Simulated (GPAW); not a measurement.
# GaP (P6_3mc) in GPAW: a series of runs

Runs on GaP. Level: LDA. Tasks: dielectric tensor, energy-loss spectrum, optical spectrum by the Bethe-Salpeter equation, eps q, second-harmonic response.

Everything below comes from runs of GPAW 26.7.0. Logs are shortened: lines on timing, memory, paths and dates and some standing lists are left out, and cuts for length are marked. The log counts tension as positive stress, the text compression.

## (1) Starting point

The structure is hexagonal, space group P6_3mc (No. 186). Conventional cell: a = 3.842 Å, b = 3.842 Å, c = 6.333 Å, α = 90.00°, β = 90.00°, γ = 120.00°. Around Ga (site symmetry 3m) lie 4 P at 2.36 to 2.37 Å. P (site symmetry 3m) has 4 Ga at 2.36 to 2.37 Å as nearest neighbours.

Measurements of this composition are mostly on another form, of space group No. 216.

## (2) Dielectric tensor, LDA (cell strained at random at fixed volume)

File run.py:

```python
import numpy as np
from ase.dft.bandgap import bandgap
from ase.io import read, write
from gpaw import GPAW, PW
from gpaw.response.df import DielectricFunction

atoms = read('GaP.cif')

calc = GPAW(mode=PW(450),
            xc='LDA',
            kpts={'size': (7, 6, 4), 'gamma': True},
            occupations={'name': 'fermi-dirac', 'width': 0.001},
            nbands=18,
            convergence={'density': 1e-06},
            maxiter=150,
            txt='gpaw.txt')
atoms.calc = calc
energy = atoms.get_potential_energy()
calc.write('gs.gpw')
write('result.traj', atoms)
print(f'Energy: {energy:.6f} eV')
print('Fermi level:', round(calc.get_fermi_level(), 4), 'eV')
print(f'Gap: {bandgap(calc)[0]:.4f} eV, direct: {bandgap(calc, direct=True)[0]:.4f} eV')

for size in [(8, 8, 4), (11, 11, 6)]:
    name = 'x'.join(str(n) for n in size)
    dense = calc.fixed_density(kpts={'size': size, 'gamma': True},
                               nbands=46, convergence={'bands': 40},
                               update_fermi_level=True, txt=f'dense-{name}.txt')
    dense.write(f'{name}.gpw', mode='all')
    df = DielectricFunction(f'{name}.gpw', frequencies=np.array([0.0]), hilbert=False, eta=0.001,
                            ecut=80, nbands=40, intraband=False, txt=f'df-{name}.txt')
    for xc in ['RPA', 'ALDA_X', 'ALDA']:
        for direction in ['x', 'y', 'z', [0, 1, 1], [1, 0, 1], [1, 1, 0]]:
            e0, e = df.get_macroscopic_dielectric_constant(xc=xc, direction=direction)
            print(f'{name} {xc} {direction}: {e0:.4f} without, {e:.4f} with local fields')
```

File GaP.cif:

```cif
data_GaP
_cell_length_a 3.84469628
_cell_length_b 3.85986319
_cell_length_c 6.26708462
_cell_angle_alpha 88.06025733
_cell_angle_beta 89.13479366
_cell_angle_gamma 60.55602493
_space_group_name_H-M_alt 'P1'
_space_group_name_Hall 'P 1'
_space_group_IT_number 1
loop_
_space_group_symop_operation_xyz
'x,y,z'
loop_
_atom_site_label
_atom_site_type_symbol
_atom_site_symmetry_multiplicity
_atom_site_Wyckoff_symbol
_atom_site_fract_x
_atom_site_fract_y
_atom_site_fract_z
_atom_site_occupancy
Ga1 Ga 1 a 0.3333333333 0.3333333333 0.0000544900 1
Ga2 Ga 1 a 0.6666666667 0.6666666667 0.5000544900 1
P1 P 1 a 0.3333333333 0.3333333333 0.3739455100 1
P2 P 1 a 0.6666666667 0.6666666667 0.8739455100 1
```

Potentials or basis: the program's PAW data sets (release 1.2.1) made for this functional, pw.

On the command line:

```
> OMP_NUM_THREADS=1 python run.py
```

gpaw.txt:

```text
__  _  _
 | _ |_)|_||  |
 |__||  | ||/\| - 26.7.0

Input parameters:
  mode=PW(ecut=450.00000000000006),
  convergence={'density': 1e-06},
  kpts=MonkhorstPack(size=(7, 6, 4), gamma=True),
  maxiter=150,
  nbands=18,
  occupations=Occupations(name='fermi-dirac', width=0.001),
  xc=XC(name='LDA')

Diagonalizing LCAO Hamiltonian
Converting LCAO to pw mode

             P

             Ga
       P

       Ga

Atoms  # Å, Bohr magnetons
|   | symbol |        x |        y |        z |    initial magnetic moments |
|---|--------|----------|----------|----------|-----------------------------|
| 0 |     Ga | 1.914038 | 1.120447 | 0.000341 | ( 0.0000,  0.0000,  0.0000) |
| 1 |     Ga | 3.875387 | 2.335972 | 3.132083 | ( 0.0000,  0.0000,  0.0000) |
| 2 |      P | 1.949421 | 1.191552 | 2.342202 | ( 0.0000,  0.0000,  0.0000) |
| 3 |      P | 3.910770 | 2.407077 | 5.473943 | ( 0.0000,  0.0000,  0.0000) |

Unit cell  # Å
| periodic |        x |        y |        z |  lengths |    angles |
|----------|----------|----------|----------|----------|-----------|
|      yes | 3.844696 | 0.000000 | 0.000000 | 3.844696 | 88.060257 |
|      yes | 1.897402 | 3.361311 | 0.000000 | 3.859863 | 89.134794 |
|      yes | 0.094634 | 0.190175 | 6.263484 | 6.267085 | 60.556025 |

Number of symmetries: 1
Symmetry operations  # r_c * U_cc + t_c -> r_c
|   | kind |            matrix            |
|---|------|------------------------------|
| 0 |  E   |  1, 0, 0,  0, 1, 0,  0, 0, 1 |

BZ-sampling:
  Number of BZ points: 168
  Number of IBZ points: 86

  Monkhorst-Pack size: [7, 6, 4]
  Monkhorst-Pack shift: [0.0, 0.08333333333333333, 0.125]

K-points  # in reciprocal-cell coordinates
|     |                                coordinates |     weight |
|-----|--------------------------------------------|------------|
|   0 | (  0.00000000,   0.00000000,   0.00000000) | 0.00595238 |
|   1 | (  0.00000000,   0.00000000,   0.25000000) | 0.01190476 |
|   2 | (  0.00000000,   0.00000000,   0.50000000) | 0.00595238 |
|   3 | (  0.00000000,   0.16666667,  -0.25000000) | 0.01190476 |
|   4 | (  0.00000000,   0.16666667,   0.00000000) | 0.01190476 |
|   5 | (  0.00000000,   0.16666667,   0.25000000) | 0.01190476 |
|   6 | (  0.00000000,   0.16666667,   0.50000000) | 0.01190476 |
|   7 | (  0.00000000,   0.33333333,  -0.25000000) | 0.01190476 |
|   8 | (  0.00000000,   0.33333333,   0.00000000) | 0.01190476 |
|   9 | (  0.00000000,   0.33333333,   0.25000000) | 0.01190476 |
| ... |                                            |            |
|  85 | (  0.42857143,   0.50000000,   0.50000000) | 0.01190476 |

Plane wave coefficients: 1773
Cutoff: 450.00000000000006 eV

Spin-components: 1 (collinear spins)
Bands:           18
Projectors:      20
Spin-degeneracy: 2
Datatype:        complex128

Density:
  Valence electrons: 16.0
  Components: 1
  Grid points: [20 20 32]
  Charge: 0.0  # |e|

Potential:
  Grid points: [20 20 32]

species:
  Ga:
    name:    Gallium
    Z:       31.0
    valence: 3
    core:    28
    charge:  0.0  # [|e|]
    compensation charges:
      type: gauss
      rc: 0.37  # [Å]
      lmax: 2
    cutoffs:
      filter: 2.06  # [Å]
      core: 4.17  # [Å]
    projectors
    | kind |    occ | energy [eV] | rcut [Å] |
    |------|--------|-------------|----------|
    |   4s |  2.000 |      -9.167 |    1.164 |
    |   4p |  1.000 |      -2.734 |    1.164 |
    |    s |        |      18.045 |    1.164 |
    |    p |        |      24.478 |    1.164 |
    |    d |        |       0.000 |    1.164 |

    Using partial waves for Ga as LCAO basis

  P:
    name:    Phosphorus
    Z:       15.0
    valence: 5
    core:    10
    charge:  0.0  # [|e|]
    compensation charges:
      type: gauss
      rc: 0.30  # [Å]
      lmax: 2
    cutoffs:
      filter: 1.69  # [Å]
      core: 1.81  # [Å]
    projectors
    | kind |    occ | energy [eV] | rcut [Å] |
    |------|--------|-------------|----------|
    |   3s |  2.000 |     -14.015 |    0.953 |
    |   3p |  3.000 |      -5.596 |    0.953 |
    |    s |        |      13.197 |    0.953 |
    |    p |        |      21.615 |    0.953 |
    |    d |        |       0.000 |    0.953 |

    Using partial waves for P as LCAO basis

Reference energy: -124161.323821  # eV

eigensolver:
  PPCG
  Converge bands: occupied
  niter=2

density mixing:
  MSR1-Mixer
  Pratt-step length: 0.05
  Maximum mixing coefficient: 0.75
  Old densities: 10
  SVD Regularization: 0.005
  Good broyden scale: 1.0
  Trust region scale: 1.0
  Backstep threshold: 4.0
  History deletion threshold: 6.0
  Fourier metric: weight=20.0, sigma=0.015

occupation numbers:
  Fermi-Dirac:
    width: 0.0010  # eV

poisson solver:
  ecut: 3600.0000000000005  # eV

xc functional:
  name: None

convergence criteria:
- Maximum integral of absolute [dens]ity change: 1e-06 electrons / valence electron
- Maximum [total energy] change in last 3 cyles: 0.0005 eV / valence electron
- Maximum integral of absolute [eigenst]ate change: 4e-08 eV^2 / valence electron
maximum number of iterations: 150

SCF iterations
|iter     | |      energy | eigst |  dens |
|---------|-|-------------|-------|-------|
|iter:   1| |  -21.088802 | -0.27 |       |
|iter:   2| |  -21.018842 | -2.25 | -0.85 |
|iter:   3| |  -20.663442 | -1.87 | -0.88 |
|iter:   4| |  -20.657170 | -3.26 | -1.54 |
|iter:   5| |  -20.657097c| -4.42 | -2.12 |
|iter:   6| |  -20.657147c| -5.73 | -2.74 |
|iter:   7| |  -20.657144c| -6.64 | -3.56 |
|iter:   8| |  -20.657144c| -7.97c| -4.01 |
|iter:   9| |  -20.657144c| -8.50c| -4.63 |
|iter:  10| |  -20.657144c| -9.34c| -5.60 |
|iter:  11| |  -20.657144c| -9.97c| -6.10c|

Converged in 11 steps
Energy contributions relative to reference atoms: (reference = -124161.323821)

Energy contributions:
  Kinetic:          48.386370
  Coulomb:         -42.735712
  Zero:              0.026273
  External:          0.000000
  Xc:              -26.334075
  Entropy:          -0.000000
  Spinorbit:         0.000000
  ----------------------------
  Free energy:     -20.657144
  Extrapolated:    -20.657144

dipole moment: (-0.185674, -0.372894, -12.489458)  # |e|*Ang

Fermi level: 5.280
Eigenvalues  # (at kpt = [0.000, 0.000, 0.000])
| band index |      eig [eV] | occ [0-2] |
|------------|---------------|-----------|
|          0 |        -7.791 |     2.000 |
|          1 |        -5.765 |     2.000 |
|          2 |        -2.005 |     2.000 |
|          3 |         3.461 |     2.000 |
|          4 |         3.507 |     2.000 |
|          5 |         4.618 |     2.000 |
[... 8 lines left out ...]
|         14 |        10.355 |     0.000 |
|         15 |        12.553 |     0.000 |
|        ... |               |           |
|         17 |        12.933 |     0.000 |

Gap: 1.054 eV
Transition (v -> c):
  (s=0, k=0, n=7, [0.00, 0.00, 0.00]) -> (s=0, k=0, n=8, [0.00, 0.00, 0.00])
No difference between direct/indirect transitions
# Writing to gs.gpw (mode='')
```

stdout:

```text
Energy: -20.657144 eV
Fermi level: 5.2798 eV
Gap: 1.0544 eV, direct: 1.0544 eV
8x8x4 RPA x: 11.6107 without, 10.3445 with local fields
8x8x4 RPA y: 11.7370 without, 10.4307 with local fields
8x8x4 RPA z: 11.0491 without, 9.8508 with local fields
8x8x4 RPA [0, 1, 1]: 11.5540 without, 10.2589 with local fields
[... 23 lines left out ...]
11x11x6 ALDA_X [0, 1, 1]: 11.2964 without, 10.5105 with local fields
11x11x6 ALDA_X [1, 0, 1]: 11.1284 without, 10.3742 with local fields
11x11x6 ALDA_X [1, 1, 0]: 11.0459 without, 10.2770 with local fields
11x11x6 ALDA x: 11.0198 without, 10.2967 with local fields
11x11x6 ALDA y: 11.1694 without, 10.4165 with local fields
11x11x6 ALDA z: 11.0618 without, 10.3916 with local fields
11x11x6 ALDA [0, 1, 1]: 11.2964 without, 10.5531 with local fields
11x11x6 ALDA [1, 0, 1]: 11.1284 without, 10.4160 with local fields
11x11x6 ALDA [1, 1, 0]: 11.0459 without, 10.3183 with local fields
```

df-8x8x4.txt:

```text
FrequencyGridDescriptor(from 0.000 to 0.000 eV, 1 points)
FrequencyGridDescriptor(from 0.000 to 0.000 eV, 1 points)

Calculating chi0 body with:
    Ground state adapter containing:
    Number of spins: 1
    Number of kpoints: 256
    Number of irreducible kpoints: 132
    Number of completely occupied states: 8
    Number of partially occupied states: 8

[... 373 lines left out ...]
      (3,2)   0.00000038  0.00000002  yes
      (3,3)   0.00000015  0.00000002  yes
      (4,-4)  0.00000000  0.00000000  yes
      (4,-3)  0.00000754  0.00000053  yes
      (4,-2)  0.00000000  0.00000000  yes
      (4,-1)  0.00000002  0.00000000  yes
      (4,0)   0.00000372  0.00000026  yes
      (4,1)   0.00000001  0.00000000  yes
      (4,2)   0.00000002  0.00000000  yes
      (4,3)   0.00000000  0.00000000  yes
      (4,4)   0.00000005  0.00000000  yes
      In total: 0.999999417116099 of the surface norm square is covered on average
      In total: 0.999999417116099 of the surface norm square could be covered on average

Finished calculating f(G)
```

Run time: 15 min. Hardware: 1 thread of Arm Neoverse V1, shared host; peak memory 2 GiB.

What came out:

| Item | Value |
| --- | --- |
| Free energy | -20.6571 eV |
| Band gap on the k mesh | 1.05 eV, direct |
| Electronic dielectric tensor (diagonal) | 9.77, 9.88, 9.85 |

Electronic dielectric tensor:
```
 9.77 -0.04  0.07
-0.04  9.88  0.14
 0.07  0.14  9.85
```

Caveat: the long-wavelength limit can be off by a per cent or two; an odd mesh through Γ misses points on the zone boundary, where band edges often lie.

(Continued in part 2 of 3.)
